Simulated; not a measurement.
Sc2Si2O7 (started from an entry of an open crystallographic database) at its r2SCAN geometry, run in a plane-wave code at 2 levels of theory. Spin-unpolarised throughout; all numbers are computed.

The HSE06 input:
```yaml
crystal:
  lattice:
    - [3.2568845365, -4.249288418, 0.0109221244]
    - [3.2568845365, 4.249288418, 0.0109221244]
    - [-1.0537546241, 0.0, 4.5681444878]
  atoms:
    - { symbol: Sc, position: [0.6903127853, 0.3096872147, 0.5] }
    - { symbol: Sc, position: [0.3096872147, 0.6903127853, 0.5] }
    - { symbol: Si, position: [0.2239622426, 0.2239622426, 0.9080616452] }
    - { symbol: Si, position: [0.7760377574, 0.7760377574, 0.0919383548] }
    - { symbol: O, position: [0.0, 0.0, 0.0] }
    - { symbol: O, position: [0.393878314, 0.393878314, 0.2205037898] }
    - { symbol: O, position: [0.606121686, 0.606121686, 0.7794962102] }
    - { symbol: O, position: [0.0784157317, 0.393525755, 0.7132092426] }
    - { symbol: O, position: [0.606474245, 0.9215842683, 0.2867907574] }
    - { symbol: O, position: [0.9215842683, 0.606474245, 0.2867907574] }
    - { symbol: O, position: [0.393525755, 0.0784157317, 0.7132092426] }
kpoints:
  mp_grid: { grid: [4, 4, 4] }
  band_path:
    path:
      - [0.0, 0.0, 0.0]
      - [-0.5, 0.5, 0.0]
      - [-0.5, 0.5, 0.5]
      - [0.0, 0.0, 0.5]
      - [-0.5, 0.0, 0.5]
      - [-0.5, 0.0, 0.0]
    npoints: 1
hamiltonian:
  xc: hse06
scf:
  occupations: { method: fixed }
  n_extra_bands: 6
output:
  forces: true
  stress: true
  eigenvalues: true
  write_density: true
  write_potential: true
  elf: true
  volumetric_format: npy
```

Main results, then, where recorded, the levels near the gap in eV from the Fermi energy (columns number the bands from 0), one row a point of the path (Γ, Y, M, A, L₂, V₂):
```
Crystal: 11 atoms, lattice volume = 126.539 Å³
Symmetry: 4 space group operations
Space group: C2/m (ITA 12)
```
```
Basis set: ecut = 420 eV, 2441 PW (Γ)
Bands: 42, of which v1, the nominal top of the filled ones, is band 36 counted from 1 (35 counted from 0)
k-points: 24 of 64
Exchange kernel: α = 0.2500, screened, ω = 0.2079 Å⁻¹, Wigner–Seitz truncation, v(0) = 1045.3995 eV·Å³, q-mesh 4×4×4
hybrid outer 1: dexx = +5.307e-2 eV, tail = 1.00e-4 eV
hybrid outer 2: dexx = +8.428e-6 eV, tail = 4.01e-8 eV, Δε = 4.66e-3 eV, ΔF = 3.32e-3 eV/Å
Free energy (F): -9533.884004 eV
Fermi energy:    5.005421 eV
--- Forces (eV/Å), atoms counted from 1 ---
  atom   1  Sc      0.00000      0.04176      0.00000
  atom   2  Sc      0.00000    -0.04176      0.00000
  atom   3  Si      0.05837      0.00000    -0.03301
  atom   4  Si    -0.05837      0.00000      0.03301
  atom   5  O       0.00000      0.00000      0.00000
  atom   6  O     -0.00909      0.00000      0.00569
  atom   7  O       0.00909      0.00000    -0.00569
  atom   8  O     -0.03296    -0.03317    -0.00933
  atom   9  O       0.03296    -0.03317      0.00933
  atom  10  O       0.03296      0.03317      0.00933
  atom  11  O     -0.03296      0.03317    -0.00933
--- Stress (GPa, compression-positive) ---
       -0.701512       0.000000       0.055073
        0.000000      -0.314024       0.000000
        0.055057       0.000000      -0.233105
  P = ⅓ Tr σ = -0.4162 GPa (-4.162 kbar)
```
```tsv
band_31	band_32	band_33	band_34	band_35	band_36	band_37	band_38
-1.078	-0.915	-0.569	-0.504	0.000	6.793	7.034	7.339
-1.314	-1.176	-0.780	-0.693	-0.194	6.388	7.183	7.194
-1.007	-0.693	-0.440	-0.403	-0.200	6.767	6.924	7.450
-1.005	-0.813	-0.695	-0.137	-0.044	7.147	7.167	7.350
-1.086	-0.699	-0.633	-0.463	-0.127	7.006	7.155	7.357
-1.046	-0.881	-0.677	-0.334	-0.334	6.866	6.927	7.396
```

With HSE06 the valence top lies at Γ and the conduction bottom at Y, 6.39 eV higher; the smallest vertical gap, at Y, is 6.58 eV.

PBE0. Against the first input these blocks differ (the band path and keys that only write files left aside):
```yaml
hamiltonian:
  xc: pbe0
```

```
Basis set: ecut = 420 eV, 2441 PW (Γ)
Bands: 42, of which v1, the nominal top of the filled ones, is band 36 counted from 1 (35 counted from 0)
k-points: 24 of 64
hybrid outer 1: dexx = +6.872e-2 eV, tail = 1.08e-4 eV
hybrid outer 2: dexx = +1.314e-5 eV, tail = 5.68e-8 eV, Δε = 5.23e-3 eV, ΔF = 3.39e-3 eV/Å
Free energy (F): -9535.357072 eV
Fermi energy:    4.603398 eV
--- Forces (eV/Å), atoms counted from 1 ---
  atom   1  Sc      0.00000      0.03894      0.00000
  atom   2  Sc      0.00000    -0.03894      0.00000
  atom   3  Si      0.05606      0.00000    -0.02909
  atom   4  Si    -0.05606      0.00000      0.02909
  atom   5  O       0.00000      0.00000      0.00000
  atom   6  O     -0.01272      0.00000    -0.00135
  atom   7  O       0.01272      0.00000      0.00135
  atom   8  O     -0.03204    -0.03906    -0.00602
  atom   9  O       0.03204    -0.03906      0.00602
  atom  10  O       0.03204      0.03906      0.00602
  atom  11  O     -0.03204      0.03906    -0.00602
--- Stress (GPa, compression-positive) ---
       -0.784493       0.000000       0.056734
        0.000000      -0.419938       0.000000
        0.056710       0.000000      -0.360888
  P = ⅓ Tr σ = -0.5218 GPa (-5.218 kbar)
```
```tsv
band_31	band_32	band_33	band_34	band_35	band_36	band_37	band_38
-1.076	-0.924	-0.573	-0.503	0.000	7.555	7.816	8.123
-1.317	-1.180	-0.785	-0.700	-0.197	7.164	7.965	7.978
-1.011	-0.696	-0.443	-0.401	-0.203	7.550	7.702	8.234
-1.010	-0.815	-0.694	-0.139	-0.045	7.932	7.949	8.136
-1.092	-0.704	-0.637	-0.466	-0.126	7.790	7.937	8.142
-1.053	-0.889	-0.680	-0.337	-0.335	7.649	7.707	8.180
```

With PBE0 the valence top lies at Γ and the conduction bottom at Y, 7.16 eV higher; the smallest vertical gap, at Y, is 7.36 eV. With the atoms held, the mean pressure is -0.5 GPa (compression positive). The stress of a hybrid is loosely converged here.

Totals of different functionals can't be compared.

The meshes of the hybrids are coarse, so their gaps aren't converged to the digits shown.

Wall time of the runs with 11 atoms in the input: PBE band structure, 11 s; PBE relaxation, 32 s; r2SCAN relaxation, 50 s; HSE06 single point, 2.3 min; PBE0 single point, 2.4 min. They ran on 4 threads of Arm Neoverse V1. Launch command: `dft run input.yaml --threads 4 --pin off --max-ram 7372MiB --backend cpu --events-out ev --progress --plain --runs-dir out`. This isn't a like-for-like benchmark. The hosts were shared, and the program was a development build.
